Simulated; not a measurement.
# Bi2Pt: properties at the relaxed cell, part 3 of 3

Aim: for Bi2Pt, relax it again with other functionals.

DFT PBE, scalar-relativistic, plane waves, PAW. Earlier steps stand in the parts before. Steps at another level of theory say so in their titles or inputs.

### Step 4. The cell under LDA

Contents of input.yaml:

```yaml
crystal:
  lattice:
    - [6.681775979, 0.0, 0.0]
    - [-3.3408879895, 5.7865877402, 0.0]
    - [0.0, 0.0, 6.3077022845]
  atoms:
    - { symbol: Bi, position: [0.0, 0.0, 0.3419846858] }
    - { symbol: Bi, position: [0.6666666667, 0.3333333333, 0.2117070879] }
    - { symbol: Bi, position: [0.3333333333, 0.6666666667, 0.2117070879] }
    - { symbol: Bi, position: [0.6083080808, 0.0, 0.7310076943] }
    - { symbol: Bi, position: [0.0, 0.6083080808, 0.7310076943] }
    - { symbol: Bi, position: [0.3916919192, 0.3916919192, 0.7310076943] }
    - { symbol: Pt, position: [0.2606911663, 0.0, 0.9999590185] }
    - { symbol: Pt, position: [0.0, 0.2606911663, 0.9999590185] }
    - { symbol: Pt, position: [0.7393088337, 0.7393088337, 0.9999590185] }
basis:
  ecutwfc: 420
kpoints:
  mp_grid: { grid: [6, 6, 6] }
hamiltonian:
  xc: lda
scf:
  occupations: { method: gaussian, width: 0.1 }
output:
  forces: true
  stress: true
  eigenvalues: true
relax:
  adjacent_minimum: "off"
  f_tol: 0.005
  max_steps: 50
  cell: { stress_tol: 0.05 }
```

Run with:

```console
$ dft run input.yaml --threads 4 --pin off --max-ram 10240MiB --backend cpu --events-out ev --progress --plain --runs-dir out
```

Log:

```text
Warning: RAYON_NUM_THREADS=4 ignored (pool sized by the plan → 4); use --threads N
Engine: dft, x86_64-unknown-linux-gnu
Pseudopotentials: kind: paw
Pseudopotential: Bi, paw, valence charge 15, recommended cutoff 420 eV (normal), Bi.paw
Pseudopotential: Pt, paw, valence charge 18, recommended cutoff 420 eV (normal), Pt.paw
Functional definition: SPW92
  exchange = slater_x
  correlation = pw_c
Crystal: 9 atoms, lattice volume = 243.885 Å³
Basis set: ecut = 420 eV, 4797 PW (Γ)
Bands: 87, of which v1, the nominal top of the filled ones, is band 72 counted from 1 (71 counted from 0)
Symmetry: 6 space group operations
Space group: P31m (ITA 157), of the structure as read, at distance tolerance 6.2e-5 Å
k-points: 34 of 216 (time reversal used)
Non-local potential: Bi, projectors of the file, l = 0: 2, l = 1: 2, l = 2: 2, l = 3: 2
Non-local potential: Pt, projectors of the file, l = 0: 3, l = 1: 2, l = 2: 2, l = 3: 1
PAW form: soft (Blöchl's): semilocal exchange-correlation on the pseudo side does not see the compensation charge
PAW frozen core: Bi, regenerated for the run's functional, and the local potential with it (the file was generated under x = pbe(κ = 0.804, μ = 0.2195149727645171), c = pbe(β = 0.06672455060314922))
PAW frozen core: Pt, regenerated for the run's functional, and the local potential with it (the file was generated under x = pbe(κ = 0.804, μ = 0.2195149727645171), c = pbe(β = 0.06672455060314922))
PAW one-centre angular grid: Bi, 590 points (default); XC on 64 Gauss nodes
PAW one-centre angular grid: Pt, 590 points (default); XC on 64 Gauss nodes
Initial density: superposition of atomic densities (neutral atoms: chi_scale 0, normalization atom), corrected by the library's trained network
Initial wavefunctions: pseudopotential atomic-orbital guess
Functional: x = slater, c = lda
SCF iter   1: F=—  HF=-109251.884993 eV  |F-HF|=—  |Δ(HF+E_count)|=         —  Δρ=5.21e-3  dr2=5.37e-2  ethr=1.77e-3  ⟨swp⟩=6.5  Hψ=11139  notcnv=0  defer=52
preconditioner: auto → Kerker (q_TF=auto, 2.499 Å⁻¹)  [metal: Δε(μ)=0.059 eV  Ē_g=16.919 eV  σ=0.100 eV  W_gap=0.32  n_scr=70 (ndim 8)  ℏωp=26.0 eV  f_vac=0.003  D(μ)=3.75/eV (n_scr^D=20)]
SCF iter   2: F=—  HF=-109251.879499 eV  |F-HF|=—  |Δ(HF+E_count)|=   5.49e-3  Δρ=2.81e-3  dr2=1.61e-2  ethr=3.73e-5  ⟨swp⟩=1.7  Hψ=3548  notcnv=0  defer=60
SCF iter   3: F=—  HF=-109251.875959 eV  |F-HF|=—  |Δ(HF+E_count)|=   3.54e-3  Δρ=4.13e-4  dr2=5.97e-4  ethr=1.12e-5  ⟨swp⟩=2.1  Hψ=3843  notcnv=0  defer=60
SCF iter   4: F=—  HF=-109251.875814 eV  |F-HF|=—  |Δ(HF+E_count)|=   1.45e-4  Δρ=1.14e-4  dr2=5.58e-5  ethr=4.14e-7  ⟨swp⟩=2.0  Hψ=3745  notcnv=0  defer=60
SCF iter   5: F=—  HF=-109251.875593 eV  |F-HF|=—  |Δ(HF+E_count)|=   2.21e-4  Δρ=4.17e-5  dr2=7.60e-6  ethr=3.87e-8  ⟨swp⟩=2.9  Hψ=5132  notcnv=0  defer=60
SCF iter   6: F=—  HF=-109251.875592 eV  |F-HF|=—  |Δ(HF+E_count)|=   9.11e-7  Δρ=1.32e-5  dr2=1.19e-6  ethr=5.28e-9  ⟨swp⟩=2.7  Hψ=3834  notcnv=0  defer=60
SCF iter   7: F=—  HF=-109251.875592 eV  |F-HF|=—  |Δ(HF+E_count)|=   1.36e-7  Δρ=4.37e-6  dr2=1.43e-7  ethr=8.27e-10  ⟨swp⟩=2.0  Hψ=3317  notcnv=0  defer=60
SCF iter   8: F=-109251.875592 eV  HF=-109251.875592 eV  |F-HF|=1.01e-8  |Δ(HF+E_count)|=   2.32e-8  Δρ=1.64e-6  dr2=1.39e-8  ethr=6.94e-11  ⟨swp⟩=10.2  Hψ=12121  notcnv=0
SCF 1 converged in 8 iterations: F = -109251.875592 eV  dr2 = 1.39e-8
relax step   1: F+E_penalty+E_count = -109251.87559213 eV  Δ(F+E_penalty+E_count) = +0.000e0 eV  max|allowed force component| = 5.801e-1 eV/Å  Δτ_max = 0.0000 Å  P = -5.930 GPa  Ω = 243.885 Å³  (8 SCF iters, dr2 threshold 1.00e-7 eV, accepted)
Crystal: 9 atoms, lattice volume = 210.431 Å³
Basis set: ecut = 420 eV, 4125 PW (Γ)
Initial density: handed on by an earlier stage of this run
Initial wavefunctions: those handed on with the density
iter 1 solved again at ethr=4.80e-4 eV; its pass at ethr=3.10e-3 eV (dr2=6.91e-1 eV) is discarded
SCF iter   1: F=—  HF=-109251.889872 eV  |F-HF|=—  |Δ(HF+E_count)|=         —  Δρ=1.22e-2  dr2=6.97e-1  ethr=4.80e-4  ⟨swp⟩=2.3  Hψ=15380  notcnv=0
preconditioner: auto → Kerker (q_TF=auto, 2.561 Å⁻¹)  [metal: Δε(μ)=0.036 eV  Ē_g=17.656 eV  σ=0.100 eV  W_gap=0.20  n_scr=70 (ndim 8)  ℏωp=28.0 eV  f_vac=0.000  D(μ)=3.21/eV (n_scr^D=20)]
SCF iter   2: F=—  HF=-109251.815428 eV  |F-HF|=—  |Δ(HF+E_count)|=   7.44e-2  Δρ=6.48e-3  dr2=2.26e-1  ethr=4.80e-4  ⟨swp⟩=1.0  Hψ=2958  notcnv=0
SCF iter   3: F=—  HF=-109251.781551 eV  |F-HF|=—  |Δ(HF+E_count)|=   3.39e-2  Δρ=1.06e-3  dr2=9.74e-3  ethr=1.57e-4  ⟨swp⟩=1.9  Hψ=3139  notcnv=0
SCF iter   4: F=—  HF=-109251.779876 eV  |F-HF|=—  |Δ(HF+E_count)|=   1.68e-3  Δρ=2.95e-4  dr2=5.22e-4  ethr=6.76e-6  ⟨swp⟩=2.0  Hψ=3644  notcnv=0
SCF iter   5: F=—  HF=-109251.779542 eV  |F-HF|=—  |Δ(HF+E_count)|=   3.34e-4  Δρ=6.96e-5  dr2=3.07e-5  ethr=3.62e-7  ⟨swp⟩=2.0  Hψ=3750  notcnv=0
SCF iter   6: F=—  HF=-109251.779536 eV  |F-HF|=—  |Δ(HF+E_count)|=   5.65e-6  Δρ=2.65e-5  dr2=3.07e-6  ethr=2.13e-8  ⟨swp⟩=2.0  Hψ=3496  notcnv=0
SCF iter   7: F=-109251.779536 eV  HF=-109251.779536 eV  |F-HF|=9.43e-8  |Δ(HF+E_count)|=   6.53e-7  Δρ=7.34e-6  dr2=1.96e-7  ethr=6.25e-10  ⟨swp⟩=8.2  Hψ=13819  notcnv=0
SCF 2 converged in 7 iterations: F = -109251.779536 eV  dr2 = 1.96e-7
relax step   2: F+E_penalty+E_count = -109251.77953573 eV  Δ(F+E_penalty+E_count) = +9.606e-2 eV  max|allowed force component| = 1.525e0 eV/Å  Δτ_max = 0.0348 Å  P = +9.186 GPa  Ω = 210.431 Å³  energy of the carried Pulay correction = +7.124e-3 eV  (7 SCF iters, dr2 threshold 9.00e-7 eV, rejected (line search))
Crystal: 9 atoms, lattice volume = 228.905 Å³
Basis set: ecut = 420 eV, 4449 PW (Γ)
iter 1 solved again at ethr=1.96e-4 eV; its pass at ethr=3.10e-3 eV (dr2=2.82e-1 eV) is discarded
SCF iter   1: F=—  HF=-109252.243151 eV  |F-HF|=—  |Δ(HF+E_count)|=         —  Δρ=7.38e-3  dr2=2.77e-1  ethr=1.96e-4  ⟨swp⟩=2.6  Hψ=15393  notcnv=0
preconditioner: auto → Kerker (q_TF=auto, 2.525 Å⁻¹)  [metal: Δε(μ)=0.066 eV  Ē_g=17.206 eV  σ=0.100 eV  W_gap=0.36  n_scr=70 (ndim 8)  ℏωp=26.9 eV  f_vac=0.002  D(μ)=3.36/eV (n_scr^D=20)]
SCF iter   2: F=—  HF=-109252.203624 eV  |F-HF|=—  |Δ(HF+E_count)|=   3.95e-2  Δρ=2.90e-3  dr2=2.40e-2  ethr=1.92e-4  ⟨swp⟩=2.0  Hψ=3157  notcnv=0
SCF iter   3: F=—  HF=-109252.200474 eV  |F-HF|=—  |Δ(HF+E_count)|=   3.15e-3  Δρ=1.40e-3  dr2=6.75e-3  ethr=1.67e-5  ⟨swp⟩=1.1  Hψ=2962  notcnv=0
SCF iter   4: F=—  HF=-109252.199096 eV  |F-HF|=—  |Δ(HF+E_count)|=   1.38e-3  Δρ=2.20e-4  dr2=3.17e-4  ethr=4.69e-6  ⟨swp⟩=2.0  Hψ=3776  notcnv=0
SCF iter   5: F=—  HF=-109252.199028 eV  |F-HF|=—  |Δ(HF+E_count)|=   6.79e-5  Δρ=6.46e-5  dr2=2.57e-5  ethr=2.20e-7  ⟨swp⟩=2.0  Hψ=3740  notcnv=0
SCF iter   6: F=—  HF=-109252.199032 eV  |F-HF|=—  |Δ(HF+E_count)|=   4.76e-6  Δρ=1.89e-5  dr2=1.47e-6  ethr=1.78e-8  ⟨swp⟩=2.0  Hψ=3888  notcnv=0
SCF iter   7: F=—  HF=-109252.198796 eV  |F-HF|=—  |Δ(HF+E_count)|=   2.36e-4  Δρ=6.47e-6  dr2=1.41e-7  ethr=1.02e-9  ⟨swp⟩=2.0  Hψ=4042  notcnv=0
SCF iter   8: F=—  HF=-109252.198796 eV  |F-HF|=—  |Δ(HF+E_count)|=   2.25e-8  Δρ=2.32e-6  dr2=2.32e-8  ethr=9.77e-11  ⟨swp⟩=2.2  Hψ=4657  notcnv=0
SCF iter   9: F=—  HF=-109252.198796 eV  |F-HF|=—  |Δ(HF+E_count)|=   4.63e-9  Δρ=7.13e-7  dr2=2.34e-9  ethr=1.61e-11  ⟨swp⟩=2.1  Hψ=4648  notcnv=0
SCF iter  10: F=—  HF=-109252.198796 eV  |F-HF|=—  |Δ(HF+E_count)|=  1.89e-10  Δρ=2.27e-7  dr2=2.39e-10  ethr=1.63e-12  ⟨swp⟩=2.1  Hψ=3269  notcnv=0
SCF iter  11: F=-109252.198796 eV  HF=-109252.198796 eV  |F-HF|=0.00e0  |Δ(HF+E_count)|=  4.37e-11  Δρ=6.31e-8  dr2=1.53e-11  ethr=1.00e-12  ⟨swp⟩=5.5  Hψ=10548  notcnv=0
SCF 3 converged in 11 iterations: F = -109252.198796 eV  dr2 = 1.53e-11
relax step   3: F+E_penalty+E_count = -109252.19879602 eV  Δ(F+E_penalty+E_count) = -3.232e-1 eV  max|allowed force component| = 7.171e-2 eV/Å  Δτ_max = 0.0249 Å  P = -1.372 GPa  Ω = 228.905 Å³  energy of the carried Pulay correction = +3.065e-3 eV  (11 SCF iters, accepted)
[... 11 lines left out ...]
relax step   4: F+E_penalty+E_count = -109252.21809501 eV  Δ(F+E_penalty+E_count) = -1.930e-2 eV  max|allowed force component| = 4.653e-2 eV/Å  Δτ_max = 0.0319 Å  P = +0.381 GPa  Ω = 223.105 Å³  energy of the carried Pulay correction = +4.305e-3 eV  (6 SCF iters, dr2 threshold 9.00e-7 eV, accepted)
[... 11 lines left out ...]
relax step   5: F+E_penalty+E_count = -109252.21929612 eV  Δ(F+E_penalty+E_count) = -1.201e-3 eV  max|allowed force component| = 2.916e-2 eV/Å  Δτ_max = 0.0117 Å  P = +0.054 GPa  Ω = 224.319 Å³  energy of the carried Pulay correction = +4.043e-3 eV  (6 SCF iters, dr2 threshold 4.78e-7 eV, accepted)
[... 11 lines left out ...]
relax step   6: F+E_penalty+E_count = -109252.21951788 eV  Δ(F+E_penalty+E_count) = -2.218e-4 eV  max|allowed force component| = 3.190e-3 eV/Å  Δτ_max = 0.0034 Å  P = +0.004 GPa  Ω = 224.176 Å³  energy of the carried Pulay correction = +4.074e-3 eV  (6 SCF iters, dr2 threshold 5.31e-8 eV, accepted)
Initial wavefunctions: pseudopotential atomic-orbital guess (no wavefunctions were taken with the density)
iter 1 solved again at ethr=5.97e-8 eV; its pass at ethr=3.10e-3 eV (dr2=8.60e-5 eV) is discarded
SCF iter   1: F=—  HF=-109252.215414 eV  |F-HF|=—  |Δ(HF+E_count)|=         —  Δρ=1.27e-4  dr2=6.13e-6  ethr=5.97e-8  ⟨swp⟩=4.0  Hψ=20441  notcnv=0
preconditioner: auto → Kerker (q_TF=auto, 2.534 Å⁻¹)  [metal: Δε(μ)=0.041 eV  Ē_g=17.282 eV  σ=0.100 eV  W_gap=0.23  n_scr=70 (ndim 8)  ℏωp=27.2 eV  f_vac=0.000  D(μ)=3.43/eV (n_scr^D=20)]
SCF iter   2: F=—  HF=-109252.215203 eV  |F-HF|=—  |Δ(HF+E_count)|=   2.12e-4  Δρ=6.57e-5  dr2=1.52e-6  ethr=4.26e-9  ⟨swp⟩=2.3  Hψ=5134  notcnv=0
SCF iter   3: F=—  HF=-109252.215203 eV  |F-HF|=—  |Δ(HF+E_count)|=   3.44e-8  Δρ=5.87e-6  dr2=2.43e-8  ethr=1.06e-9  ⟨swp⟩=3.0  Hψ=5344  notcnv=0
SCF iter   4: F=—  HF=-109252.215203 eV  |F-HF|=—  |Δ(HF+E_count)|=  9.46e-10  Δρ=4.34e-7  dr2=1.10e-9  ethr=1.69e-11  ⟨swp⟩=2.4  Hψ=4536  notcnv=0
SCF iter   5: F=—  HF=-109252.215203 eV  |F-HF|=—  |Δ(HF+E_count)|=  3.20e-10  Δρ=1.31e-7  dr2=1.76e-10  ethr=1.00e-12  ⟨swp⟩=2.1  Hψ=4235  notcnv=0
SCF iter   6: F=-109252.215203 eV  HF=-109252.215203 eV  |F-HF|=0.00e0  |Δ(HF+E_count)|=  4.37e-11  Δρ=4.55e-8  dr2=1.26e-11  ethr=1.00e-12  ⟨swp⟩=5.7  Hψ=9888  notcnv=0
SCF 7 converged in 6 iterations: F = -109252.215203 eV  dr2 = 1.26e-11
relax step   7: F+E_penalty+E_count = -109252.21520278 eV  Δ(F+E_penalty+E_count) = +4.315e-3 eV  max|allowed force component| = 3.245e-3 eV/Å  Δτ_max = 0.0000 Å  P = +0.008 GPa  Ω = 224.176 Å³  stress off target by 1.17e-2 GPa  SCF on the basis re-selected at this cell (its energy is not comparable with the rows above)  (6 SCF iters)
basis re-selected at this cell: Δ(F+E_penalty+E_count) = +4.315e-3 eV, ΔP = +0.003 GPa vs the last step (what re-selecting the basis moved, of the pressure what is left beyond the Pulay correction that the steps carried, after the strain that the cell walked since its last selection, with what the two solves' SCF thresholds leave and, on support functions, any second-order correction that the steps lacked; it is no measure of the basis error at this ecutwfc). This SCF's stress stands 1.17e-2 GPa from its target on what of the cell is left free (relax.cell.stress_tol is 5.00e-2 GPa) and its largest allowed force component is 3.25e-3 eV/Å (relax.f_tol is 5.00e-3 eV/Å): within both
SCF converged after 6 iterations
Free energy (F): -109252.215203 eV
Harris-Foulkes:  -109252.215203 eV  (|F-HF|=0.00e0)
Internal energy: -109252.198059 eV  (E = F + TS)
E sigma→0 (E₀):  -109252.206631 eV
Entropy (-TS):   -0.017144 eV (-1.905 meV/atom)
Fermi energy:    14.263594 eV
--- Per-component energies (eV) ---
  E_band       = -1155.501115
  E_kinetic    = 3748.324738
  E_local      = -15948.661854  (includes V_loc(G=0)·N_el)
  E_nonlocal   = 4006.391014
  E_hartree    = 5724.233884
  E_xc         = -1689.581731
  E_vxc        = -1783.387266  (∫ρ·V_xc dr)
  E_paw        = -89655.046513  (= ΣΔE_a)
  E_vpaw       = -2626.633049  (= ΣTr[D̂ρ^β])
  E_aug_tail   = -0.002614  (compensation charges beyond the density's cutoff)
  E_ewald      = -15439.217282
  E_core_change = 1.362299  (= ΣΔE_core)
  E_smearing   = -0.017144  (= −TS)
  E_closure    = 0.000000  (closes the sum)
  Σ components = -109252.215203   (vs F -109252.215203, Δ=0.00e0)
--- Forces (eV/Å), atoms counted from 1 ---
  atom   1  Bi     0.00000000     0.00000000    -0.00020597
  atom   2  Bi     0.00000000     0.00000000     0.00271370
  atom   3  Bi    -0.00000000    -0.00000000     0.00271370
  atom   4  Bi     0.00045576    -0.00000000    -0.00214695
  atom   5  Bi    -0.00022788     0.00039470    -0.00214695
  atom   6  Bi    -0.00022788    -0.00039470    -0.00214695
  atom   7  Pt    -0.00324547     0.00000000     0.00039925
  atom   8  Pt     0.00162274    -0.00281066     0.00039925
  atom   9  Pt     0.00162274     0.00281066     0.00039925
  max |Σ_I F_I| component: 2.17e-5 eV/Å
--- Stress (GPa, compression-positive) ---
        0.011696      -0.000000       0.000000
       -0.000000       0.011696      -0.000000
       -0.000000      -0.000000      -0.000483
  P = ⅓ Tr σ = 0.0076 GPa (0.076 kbar)
--- Band table (eV; the first three rows and the last of 34) ---
  k-point 0: bands = ["-84.4401", "-84.4365", "-84.4365", "-38.6816", "-38.6335", "-38.6335", "-38.5900", "-38.5900", "-38.5629", "-38.5494", "-38.5145", "-38.5145", "-8.6522", "-8.6522", "-8.6360", "-8.6183", "-8.6183", "-8.6161", "-8.5995", "-8.5995", "-8.5657", "-8.5540", "-8.5518", "-8.5518", "-8.5491", "-8.5430", "-8.5430", "-8.5342", "-8.5342", "-8.5280", "-8.5280", "-8.5232", "-8.5041", "-8.5041", "-8.4972", "-8.4972", "-8.4941", "-8.4789", "-8.4789", "-8.4789", "-8.4696", "-8.4696", "0.6309", "3.2153", "3.4277", "3.5121", "3.5858", "3.5858", "7.8133", "8.6274", "8.6274", "9.3127", "9.3640", "9.4507", "9.4507", "10.0250", "10.1900", "10.1900", "10.5591", "10.5591", "10.8879", "10.8879", "11.3033", "11.3459", "11.6938", "11.6938", "12.7731", "13.0242", "13.2796", "13.2796", "13.6827", "13.6827", "14.4996", "14.4996", "14.9406", "14.9562", "16.0132", "16.0132", "17.6898", "17.6898", "17.8091", "18.4309", "18.4309", "18.8328", "19.8227", "22.4596", "22.4596"]
  k-point 1: bands = ["-84.4401", "-84.4365", "-84.4365", "-38.6816", "-38.6335", "-38.6335", "-38.5900", "-38.5900", "-38.5629", "-38.5494", "-38.5145", "-38.5145", "-8.6495", "-8.6495", "-8.6358", "-8.6248", "-8.6152", "-8.6152", "-8.5962", "-8.5962", "-8.5657", "-8.5616", "-8.5616", "-8.5536", "-8.5455", "-8.5423", "-8.5423", "-8.5332", "-8.5332", "-8.5231", "-8.5231", "-8.5202", "-8.5067", "-8.5067", "-8.4996", "-8.4996", "-8.4889", "-8.4819", "-8.4804", "-8.4804", "-8.4693", "-8.4693", "0.7352", "2.9181", "3.4341", "3.5299", "3.5917", "3.5917", "8.1947", "8.7306", "8.7306", "9.1850", "9.3978", "9.4251", "9.4251", "10.0614", "10.1831", "10.1831", "10.6061", "10.6061", "10.8304", "10.8304", "11.2675", "11.4403", "11.6544", "11.6544", "12.4385", "12.8217", "12.8217", "13.0277", "13.1939", "13.1939", "15.2572", "15.2777", "15.2777", "15.5301", "16.6010", "16.6036", "16.6036", "17.7399", "17.7399", "18.5627", "18.5627", "19.2967", "20.1103", "22.3908", "22.3908"]
  k-point 2: bands = ["-84.4401", "-84.4365", "-84.4365", "-38.6816", "-38.6335", "-38.6335", "-38.5900", "-38.5900", "-38.5629", "-38.5494", "-38.5145", "-38.5145", "-8.6452", "-8.6452", "-8.6389", "-8.6355", "-8.6065", "-8.6065", "-8.5880", "-8.5880", "-8.5715", "-8.5715", "-8.5671", "-8.5510", "-8.5422", "-8.5422", "-8.5414", "-8.5359", "-8.5359", "-8.5227", "-8.5227", "-8.5134", "-8.5114", "-8.5114", "-8.5053", "-8.5053", "-8.4895", "-8.4825", "-8.4825", "-8.4786", "-8.4665", "-8.4665", "1.0320", "2.3097", "3.4345", "3.5664", "3.6036", "3.6036", "8.8828", "8.9020", "8.9834", "8.9834", "9.3810", "9.3810", "9.6273", "10.1778", "10.1907", "10.1907", "10.5766", "10.5766", "10.7755", "10.7755", "11.0776", "11.5062", "11.5062", "11.5723", "12.1915", "12.1915", "12.2535", "12.8078", "12.8078", "13.0334", "14.7018", "16.0331", "16.3638", "16.3638", "16.8711", "17.2499", "17.2499", "18.1819", "18.1819", "19.1644", "19.1644", "19.3390", "20.3840", "21.4218", "21.4606"]
  k-point 33: bands = ["-84.4401", "-84.4366", "-84.4366", "-38.6814", "-38.6333", "-38.6333", "-38.5904", "-38.5904", "-38.5624", "-38.5493", "-38.5147", "-38.5147", "-8.6661", "-8.6661", "-8.6184", "-8.6184", "-8.6136", "-8.5963", "-8.5963", "-8.5938", "-8.5833", "-8.5745", "-8.5580", "-8.5580", "-8.5506", "-8.5378", "-8.5378", "-8.5353", "-8.5278", "-8.5278", "-8.5112", "-8.5112", "-8.5027", "-8.5027", "-8.4990", "-8.4990", "-8.4947", "-8.4947", "-8.4779", "-8.4738", "-8.4738", "-8.4692", "2.0117", "2.0117", "2.3558", "3.4694", "3.4694", "3.5322", "8.8708", "9.0938", "9.0938", "9.3792", "9.7174", "9.7174", "9.8185", "9.9503", "9.9503", "10.7302", "10.8939", "10.8939", "11.0625", "11.0945", "11.0945", "11.4008", "11.4729", "11.8076", "11.8076", "12.0891", "12.0891", "12.7458", "12.9912", "12.9912", "14.8790", "14.8790", "15.0400", "16.9541", "17.2343", "17.2343", "17.7840", "17.7840", "17.8620", "18.7973", "18.7973", "19.3339", "19.4475", "19.4475", "20.1131"]
--- Relaxed structure (6 steps of the walk, 5 accepted, 1 SCFs on fresh bases) ---
  F+E_penalty+E_count = -109252.21520278 eV   max|allowed force component| = 3.245e-3 eV/Å   (the final SCF, on the basis selected at the relaxed cell)
  cell:  # Å, volume = 224.1763 Å³
    - [6.535176026159054, 5.475367662643337e-33, 1.6752041459474821e-32]
    - [-3.267588013079527, 5.659628456856778, 1.3073875998989953e-17]
    - [1.3740141529927312e-32, 1.4251251550740786e-17, 6.061003373345113]
  atoms:
    - { symbol: Bi, position: [-1.8775552067291954e-19, -3.890329225529435e-19, 0.35163494867707695] }
    - { symbol: Bi, position: [0.6666666666666667, 0.33333333333333337, 0.21683628550852455] }
    - { symbol: Bi, position: [0.33333333333333337, 0.6666666666666669, 0.21683628550852455] }
    - { symbol: Bi, position: [0.6077786194062123, 2.5900608218745924e-19, 0.7245935935225605] }
    - { symbol: Bi, position: [5.45988682384728e-17, 0.6077786194062124, 0.7245935935225605] }
    - { symbol: Bi, position: [0.39222138059378775, 0.39222138059378775, 0.7245935935225605] }
    - { symbol: Pt, position: [0.25928009250763423, 9.220528138440001e-21, 0.9997368999127307] }
    - { symbol: Pt, position: [8.200803096659861e-17, 0.2592800925076344, 0.9997368999127307] }
    - { symbol: Pt, position: [0.7407199074923656, 0.7407199074923656, 0.9997368999127307] }
```

It took 74 s on 4 threads of Intel Xeon Platinum 8488C (Sapphire Rapids), shared host; peak memory 1.1 GiB.

Relaxation path:

```
step  energy from step 1 (eV/cell)  largest force component (eV/Å)  pressure (GPa)  volume (Å³)
   1                        0.0000                          0.5801           -5.93       243.89
   2                        0.0961                          1.5245            9.19       210.43
   3                       -0.3232                          0.0717           -1.37       228.90
   4                       -0.3425                          0.0465            0.38       223.10
   5                       -0.3437                          0.0292            0.05       224.32
   6                       -0.3439                          0.0032            0.00       224.18
   7                       -0.3396                          0.0032            0.01       224.18
```

Step 1 is the start. Step 7 repeats the geometry before it on a plane-wave basis chosen anew for that cell, so its energy need not be comparable with the rows above. Step 2 was tried and not accepted.

|  | before | after | change |
| --- | --- | --- | --- |
| a (Å) | 6.682 | 6.535 | -2.2 % |
| b (Å) | 6.682 | 6.535 | -2.2 % |
| c (Å) | 6.308 | 6.061 | -3.9 % |
| volume (Å³/atom) | 27.10 | 24.91 | -8.1 % |
| shortest distance (Å) | 2.773 | 2.724 | -1.8 % |
| space group (0.01 Å) | P31m | P31m | same |

The run keeps the 6 symmetry operations of the start, so it could not have lowered the symmetry.

### Step 5. One structure, several functionals

Lengths are those of the vectors of the cell that was run.

```tsv
functional	a (Å)	b (Å)	c (Å)	volume (Å³/atom)	against the listed cell	gap on the mesh (eV)
PBE	6.682	6.682	6.308	27.10	+1.2 %	0.00
PBEsol	6.581	6.581	6.124	25.52	-4.6 %	0.00
PBE+D3(BJ)	6.607	6.607	6.042	25.38	-5.2 %	0.00
LDA	6.535	6.535	6.061	24.91	-6.9 %	0.00
```

### Step 6. Reading

The summary covers parts 1 to 3.

The volumes rise in the order LDA, PBE+D3(BJ), PBEsol, PBE, over 8.8 %. The runs treat Bi, Pt without spin-orbit coupling.
